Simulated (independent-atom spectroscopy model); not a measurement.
# Ion backscattering of SmP

Material: SmP, density 6.302 g/cm³ (from a cell in the Crystallography Open Database). Simulated ion backscattering from a thin film (Rutherford cross sections with L'Ecuyer screening, mean atomic weights, no energy loss or resonances); ideal resolution, and atoms about as light as the ion give no peak.

Conditions: 1 MeV ⁴He ions, scattering angle 170°.

```csv
energy (keV),assignment,relative intensity,kinematic factor,cross section (b/sr)
597,P,5.8,0.5970,1.14
900,Sm,100.0,0.8997,19.7
```
